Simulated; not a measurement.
ZrH2: what changed settings do

The reference input for the program (plane-wave DFT with PAW):

```yaml
crystal:
  lattice:
    - [0.0, 2.409225, 2.409225]
    - [2.409225, 0.0, 2.409225]
    - [2.409225, 2.409225, 0.0]
  atoms:
    - { symbol: Zr, position: [0.0, 0.0, 0.0] }
    - { symbol: H, position: [0.75, 0.75, 0.75] }
    - { symbol: H, position: [0.25, 0.25, 0.25] }
basis:
  ecutwfc: 420
kpoints:
  mp_grid: { grid: [8, 8, 8] }
hamiltonian:
  xc: pbe
scf:
  occupations: { method: gaussian, width: 0.1 }
output:
  forces: true
  stress: true
  eigenvalues: true
```

Command:

```bash
dft run input.yaml --threads 1 --pin off --max-ram 1331MiB --backend cpu --events-out ev --progress --plain --runs-dir out
```

The run converges in 6 SCF iterations on 29 irreducible k-points: pressure -0.86 GPa, no gap.

The inputs are trials, many of them unsound on purpose. Their numbers show the effect of the settings and aren't properties of the material. Each trial's input is given as a difference from the reference's; energies are extrapolated to zero smearing where there is one, and pressure is positive in compression.

**Question.** Trial 1:

```diff
 basis:
-  ecutwfc: 420
+  ecutwfc: 270
+  xc_grid: 2
 kpoints:
-  mp_grid: { grid: [8, 8, 8] }
+  mp_grid: { grid: [3, 6, 5] }
 hamiltonian:
-  xc: pbe
+  xc: lda
 scf:
-  occupations: { method: gaussian, width: 0.1 }
+  occupations: { method: gaussian, width: 0.024 }
```

How does this run end?

**Answer.** The run converges in 6 SCF iterations on 46 irreducible k-points: pressure -5.89 GPa, largest force 0.037 eV/Å, no gap. It warns that the cutoff lies under the recommended one, 420 eV for these potentials; that the mesh lowers the symmetry.

**Question.** Trial 2:

```diff
 basis:
-  ecutwfc: 420
+  ecutwfc: "18 Ha"
+  ecutrho_ratio: 10
 scf:
-  occupations: { method: gaussian, width: 0.1 }
+  occupations: { method: fixed }
+  lower_state_search: standard
+  max_iter: 99
 output:
+  efg: {}
```

How does this run end?

**Answer.** The run converges in 6 SCF iterations on 29 irreducible k-points: energy 6.41 meV per atom above the reference, pressure -0.75 GPa, no gap. It warns that bands overlap at the filling; that field gradients leave spin–orbit coupling out; that the bands looked metallic on the way.

**Question.** Trial 3:

```diff
 basis:
-  ecutwfc: 420
+  ecutwfc: 350
```

What does the program give?

**Answer.** The run converges in 6 SCF iterations on 29 irreducible k-points: energy 5.31 meV per atom above the reference, pressure -0.70 GPa, no gap. It warns that the cutoff lies under the recommended one, 420 eV for these potentials.

**Question.** Trial 4:

```diff
 basis:
+  xc_grid: fine
 scf:
+  max_iter: 100
```

What does the program give?

**Answer.** The program refuses the input:

```text
Error: YAML parse error: error: line 12 column 12: basis.xc_grid: `fine` is not a whole number from 1 to 63 (the points along each axis for each point of the dense box); leave the key out and the level goes by the root key accuracy, what the run computes, its functional and its kind of files
```

**Question.** Trial 5 (volume scaled):

```diff
 crystal:
   lattice:
-    - [0.0, 2.409225, 2.409225]
-    - [2.409225, 0.0, 2.409225]
-    - [2.409225, 2.409225, 0.0]
+    - [0.0, 2.6626982362, 2.6626982362]
+    - [2.6626982362, 0.0, 2.6626982362]
+    - [2.6626982362, 2.6626982362, 0.0]
 kpoints:
-  mp_grid: { grid: [8, 8, 8] }
+  mp_grid: { grid: [2, 2, 2], shift: [0.25, 0.25, 0.25] }
 hamiltonian:
+  dispersion: d3bj
 scf:
-  occupations: { method: gaussian, width: 0.1 }
+  occupations: { method: tetrahedron }
```

How does this run end?

**Answer.** The run converges in 6 SCF iterations on 4 irreducible k-points: pressure -23.02 GPa, largest force 0.217 eV/Å, no gap. It warns that the printed bands weren't solved further after the SCF; that the mesh lowers the symmetry; that forces and stress under tetrahedra may miss the energy's slope.

**Question.** Trial 6:

```diff
 basis:
-  ecutwfc: 420
+  ecutwfc: 500
 hamiltonian:
-  xc: pbe
+  xc: r2scan
```

What does the program give?

**Answer.** The run converges in 7 SCF iterations on 29 irreducible k-points: pressure -1.64 GPa, no gap.

Wall times with 3 atoms in the input, where recorded: PBE+D3(BJ) single point, 1.1 s; LDA single point, 1.6 s; PBE single point (3 runs), 1.5 to 4.2 s each; r2SCAN single point, 4.9 s. They ran on one thread (processor not recorded). The times give a sense of scale, and aren't a controlled comparison. The program was a development build.
